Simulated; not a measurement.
AlAs:

```xyz
2
Lattice="0.0000 3.0490 3.0490 3.0490 0.0000 3.0490 3.0490 3.0490 0.0000" Properties=species:S:1:pos:R:3 pbc="T T T"
As    4.5734    4.5734    4.5734
Al    0.0000    0.0000    0.0000
```

The cell isn't the ideal one: volume scaled by 1.25.

* Program: an electronic-structure code
* Task: relaxation of cell and atoms
* Functional: SVWN5
* Potentials or basis: built-in PAW
* Cutoff: 420 eV
* Density cutoff: 1680 eV
* k mesh: 8 × 8 × 8
* Occupations: gaussian, width 0.05 eV
* Spin: spin-orbit coupling, no magnetisation

At the start: pressure -10.7 GPa; volume 28.34 Å³/atom.

Problem. Where does the relaxation end?

Solution. Over 6 steps the energy falls by 253.0 meV/atom and the volume is 22.28 Å³/atom (-21.4 %); space group F-43m (No. 216, to 0.05 Å).

Step by step:
```
step  energy change (eV)  largest force (eV/Å)  pressure (GPa)  volume (Å³)
   1              0.0000                0.0000          -10.74        56.69
   2             -0.1452                0.0000           -9.78        54.43
   3             -0.4288                0.0000            7.48        41.01
   4             -0.5016                0.0000           -1.49        45.48
   5             -0.5059                0.0000           -0.14        44.64
   6             -0.5060                0.0000            0.00        44.56
```

Final structure:
```
As Al
1.0
     0.00000    2.81382    2.81382
     2.81382    0.00000    2.81382
     2.81382    2.81382    0.00000
As Al
1 1
Direct
  0.75000 0.75000 0.75000
  0.00000 0.00000 0.00000
```

Run time: the SVWN5 cell relaxation with spin-orbit coupling behind this (2 atoms in its input) took 27 s on 2 threads of Arm Neoverse V1. The host was shared, and the program was a development build.
